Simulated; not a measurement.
**O-17 NMR of the central transition in AlH3O3**

Cell: a Materials Project structure (computed, not necessarily an observed phase), atoms as given.

Space group P-1 (No. 2); a = 5.0629, b = 5.1467, c = 5.5966 Å, α = 64.62°, β = 64.61°, γ = 61.44°.

| site | Wyckoff | site symmetry | x | y | z |
| --- | --- | --- | --- | --- | --- |
| Al | 2i | 1 | 0.3252 | 0.3331 | 0.0067 |
| H3 | 2i | 1 | 0.4975 | 0.8462 | 0.4053 |
| H5 | 2i | 1 | 0.1527 | 0.6253 | 0.3668 |
| H7 | 2i | 1 | 0.8930 | 0.1361 | 0.2286 |
| O9 | 2i | 1 | 0.5659 | 0.9362 | 0.2075 |
| O11 | 2i | 1 | 0.3123 | 0.5543 | 0.2093 |
| O13 | 2i | 1 | 0.9198 | 0.3138 | 0.2232 |

One atom of each set is listed.

All values are calculated (DFT, PBE, plane waves and PAW, scalar-relativistic, 420 eV cutoff, Γ-centred 5×5×4 k-points, Fermi–Dirac smearing 0.02 eV), not measured.

O-17 has I = 5/2 and Q = -25.58 mb (Pyykkö 2018); at 28.2 T its Larmor frequency is ν₀ = 162.8 MHz. Only the quadrupole interaction is simulated: positions count from each site's isotropic chemical shift, and J coupling is left out, as are shift anisotropy and dipolar coupling, which fast spinning averages.

**Question.** Simulate the second-order pattern (fast magic-angle spinning, Gaussian broadening 0.2 kHz) of site O11 (1 H at 0.97 Å, 2 Al at 1.89–1.92 Å).

**Answer.** The calculation gives C_Q = -8.20 MHz and η = 0.55, so ν_Q = 1.23 MHz and the centre of gravity lies at -16.8 ppm (-2.73 kHz).

(offset (kHz), height): (-6.845, 0), (-6.617, 1), (-6.389, 7), (-6.162, 8), (-5.934, 9), (-5.707, 9), (-5.479, 10), (-5.252, 19), (-5.024, 27), (-4.796, 29), (-4.569, 31), (-4.341, 33), (-4.114, 37), (-3.886, 43), (-3.659, 73), (-3.431, 100), (-3.203, 76), (-2.976, 69), (-2.748, 68), (-2.521, 72), (-2.293, 84), (-2.066, 91), (-1.838, 69), (-1.610, 59), (-1.383, 53), (-1.155, 48), (-0.928, 45), (-0.700, 42), (-0.473, 39), (-0.245, 27), (-0.017, 3), (0.210, 0)

At O11 V_zz points along its shortest bond, to H (within 1°).

The largest force is 0.7 eV/Å, so the atoms aren't at the calculated equilibrium and relaxing them would move these values.

The run behind this (14 atoms in its input) took 23 s on one thread of Arm Neoverse V1. Launch command: `dft run input.yaml --threads 1 --pin off --max-ram 2560MiB --backend cpu --events-out ev --progress --plain --runs-dir out`. The host was shared, so the time is rough. The program was a development build.
